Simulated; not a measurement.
# BrCl: a single-point run

The task is a single-point run on BrCl. The structure is shown as the input types it.

Method: density functional or hybrid calculation with the settings of its input, plane waves (as first typed).

## (1) The structure to begin with

The structure is hexagonal, space group P6_3mc (No. 186). The conventional cell has a = 3.947 Å, b = 3.947 Å, c = 9.292 Å, α = 90.00°, β = 90.00°, γ = 120.00°. Br (site symmetry 3m) is surrounded by 1 Cl at 2.16 Å. Around Cl (site symmetry 3m) lie 1 Br at 2.16 Å.

Coordinates:

```cif
data_structure
_symmetry_space_group_name_H-M 'P 1'
_symmetry_Int_Tables_number 1
_cell_length_a 3.9470
_cell_length_b 3.9470
_cell_length_c 9.2916
_cell_angle_alpha 90.000
_cell_angle_beta 90.000
_cell_angle_gamma 120.000
_cell_volume 125.36
loop_
_atom_site_label
_atom_site_type_symbol
_atom_site_fract_x
_atom_site_fract_y
_atom_site_fract_z
_atom_site_occupancy
Br1 Br 0.33333 0.66667 0.07120 1
Br2 Br 0.66667 0.33333 0.57120 1
Cl1 Cl 0.33333 0.66667 0.30380 1
Cl2 Cl 0.66667 0.33333 0.80380 1
```

## (2) Input and run

File input.yaml:

```yaml
crystal:
  lattice:
    - [3.9470402503, 0.0, 0.0]
    - [-1.9735201251, 3.4182371266, 0.0]
    - [0.0, 0.0, 9.291558098]
  atoms:
    - { symbol: Br, position: [0.3333333333, 0.6666666667, 0.0712031838] }
    - { symbol: Br, position: [0.6666666667, 0.3333333333, 0.5712031838] }
    - { symbol: Cl, position: [0.3333333333, 0.6666666667, 0.3037968162] }
    - { symbol: Cl, position: [0.6666666667, 0.3333333333, 0.8037968162] }
kpoints:
  mp_grid: { grid: [6, 6, 2] }
hamiltonian:
  xc: r2scan
scf:
  occupations: { method: methfessel_paxton, width: 1.5 }
  n_extra_bands: 5
output:
  forces: true
  stress: true
  eigenvalues: true
```

The run is started by

```bash
$ dft run input.yaml --threads 4 --pin off --max-ram 4608MiB --backend cpu --events-out ev --progress --plain --runs-dir out
```

What happens when this is run?

This run ends as converged. That alone doesn't make the input a sound one.

The suspect setting: scf.occupations.method is methfessel_paxton; scf.occupations.width is 1.5. A smearing this wide moves electrons out of filled levels into empty ones.

Run again and compare: delete scf.occupations.width (the default then holds) and set scf.occupations.method to fixed.

Of two timed runs behind this (inputs of 4 atoms), the shorter took 3.8 s of wall time and the longer 4 s, on 4 threads of Arm Neoverse N1. Of these: r2SCAN single point, 3.8 s. The hosts were shared, and the program was a development build.
